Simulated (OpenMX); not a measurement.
**SiO2 under changes of volume**

One of the cells (14.956 Å³/atom); the others are scaled copies at fixed shape and fractional positions:

```
Si O
1.0
    -2.47729    2.47729    3.65567
     2.47729   -2.47729    3.65567
     2.47729    2.47729   -3.65567
Si O
2 4
Direct
  0.75000 0.25000 0.50000
  0.00000 0.00000 0.00000
  0.87500 0.02821 0.65321
  0.77821 0.12500 0.15321
  0.97179 0.62500 0.84679
  0.37500 0.22179 0.34679
```

The cell comes from a database or a generator and needn't be the stable form of this composition.

```yaml
Program: OpenMX 3.8.5
Functional: LDA
Potentials_or_basis: OpenMX 2013 LDA set, Si7.0-s2p2d1, O6.0-s2p2d1, fixed grid of 49 × 49 × 42 points
k_mesh: 9 × 9 × 9
Occupations: fermi-dirac, width 0.05 eV
Spin: no spin polarisation
```

```tsv
volume (Å³/atom)	energy over the lowest point (meV/atom)	gap on the mesh (eV)	largest force (eV/Å)
14.059	43.20	6.64	1.074
14.358	21.66	6.52	0.798
14.657	?	?	?
14.956	0.74	6.26	0.311
15.256	0.00	6.13	0.094
15.555	4.92	5.99	0.118
15.854	14.97	5.84	0.303
```

Question: What does the run at 14.657 Å³/atom give?

Answer: Energy over the lowest point 7.75 meV/atom; gap on the mesh 6.40 eV; largest force 0.545 eV/Å.

Worked out: A Birch-Murnaghan fit of order 3 (a polynomial in V^(-2/3)) to the other rows has its minimum at 15.14 Å³/atom with B0 = V·E''(V) = 159 GPa and B' = 4.0 at fixed shape and positions, which overstates the stiffness. It gives 7.75 meV/atom at 14.657 Å³/atom, against the run's 7.75. A parabola through the other rows of the gap, of slope -6.28 eV per unit of ln V (its deformation potential) there, gives 6.39 eV, against the run's 6.40.

Energies are extrapolated to zero smearing.

Caveats: an odd mesh through Γ misses points on the zone boundary, where band edges often lie; the basis of atomic orbitals isn't converged, which shifts pressures, moduli and gaps; forces of over 1 eV/Å show positions far from the minimum, so gaps and moduli don't describe the material at rest (some runs).

Time and hardware: 7 timed runs behind this (LDA single point; inputs of 6 atoms) took 2.7 to 2.8 min of wall time each (median 2.7 min), on one thread of Arm Neoverse V1. Launch command: `openmx SiO2.dat -nt 1 > SiO2.std`. The hosts were shared, so the times are rough.
